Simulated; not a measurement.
Here is a calculation.

The input input.yaml:

```yaml
crystal:
  lattice:
    - [1.58245, -5.57995, 0.0]
    - [1.58245, 5.57995, 0.0]
    - [0.0, 0.0, 4.9732]
  atoms:
    - { symbol: W, position: [0.09314, 0.90686, 0.5] }
    - { symbol: W, position: [0.90686, 0.09314, 0.0] }
    - { symbol: P, position: [0.298, 0.702, 0.3003] }
    - { symbol: P, position: [0.702, 0.298, 0.8003] }
    - { symbol: P, position: [0.4299, 0.5701, 0.6167] }
    - { symbol: P, position: [0.5701, 0.4299, 0.1167] }
hamiltonian:
  xc: pbesol
  pseudopotentials: { kind: paw }
  hubbard: { sites: [{ species: W, l: d, u_eff: 1.0 }] }
kpoints:
  mp_grid: { grid: [9, 9, 6] }
scf:
  occupations: { method: fermi_dirac, width: 0.05 }
  n_extra_bands: 15
output:
  forces: true
  stress: true
  eigenvalues: true
  dos: { projected: true, de: 0.05, nscf_kmesh: { grid: [14, 14, 9] } }
```

Potentials or basis: built-in PAW.

Command:

```bash
$ dft run input.yaml --threads 2 --pin off --max-ram 5632MiB --backend cpu --events-out ev --progress --plain --runs-dir out
```

(1) Estimate the largest force.

(2) What does it give for the density of states at the Fermi level?

(3) Estimate the pressure.

Answers

(1) 0.217 eV/Å.

(2) 1.16 states/eV per cell.

(3) -2.2 GPa.

Caveat: U without spin polarisation on a metal has little footing; the PAW data sets come from PBE, with cores solved anew for the run's functional, which leaves a small shift of forces and pressure; the U is typed as a test and isn't derived for this compound; the density of states is complete only up to the lowest level of the last band computed.

Run time: the run behind this (6 atoms in its input) took 67 s on 2 threads of Arm Neoverse V2, with a peak memory of 1 GiB. The host was shared with other jobs. The program was a development build.
